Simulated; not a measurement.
**Li2MnO2: the gap against volume**

Li2MnO2, P-3m1, a = 3.165 Å, c = 5.230 Å. The structure is a COD entry; whether it is the stable form wasn't checked. The program: PBEsol, PAW, 420 eV, Γ-centred 12×12×6 mesh on 5 atoms, Gaussian smearing 0.02 eV; collinear spin, largest moment 4.1 μB. Shape and atoms are relaxed at each volume; x = ln(V/V0) with V0 = 9.075 Å³/atom. The gap is read at the mesh points alone.

| x | gap y (eV) |
| --- | --- |
| -0.0619 | 0.728 |
| -0.0305 | 0.848 |
| 0.0000 | 0.959 |
| 0.0296 | 1.059 |
| 0.0583 | ? |

Question: Fit a straight line to the other rows, give the volume deformation potential of the gap and its pressure coefficient, and predict the missing gap. B0 = 112.6 GPa.

Answer: Means x = -0.01570, y = 0.89850; Σ(Δx)² = 0.004652, ΣΔxΔy = 0.01684; the slope is their ratio. y = 0.9553 + 3.621 x. The slope is the deformation potential a = dE_g/d ln V = 3.62 eV, and dE_g/dP = −a/B0 = -32.2 meV/GPa. At x = 0.0583 the fit asked for gives 1.166 eV. The run gave 1.147 eV, so the fit is 0.019 eV too high, 4.5 % of the span of the series, against an rms of 0.003 eV on the fitted rows. The row lies outside the fitted range. With a term in x² added, a fit to the same known rows predicts 1.151 eV, so most of the miss is curvature that the known rows already hold.

The cell holds one magnetic atom, so it can only be ferromagnetic; an antiferromagnetic order may lie lower. The gap lies between magnetic d or f levels as this functional and this order place them; the measured one can be wider, narrower or absent.

Cost: 5 runs of about 8.9 core-minutes in all, on AMD EPYC 7571 (shared hosts).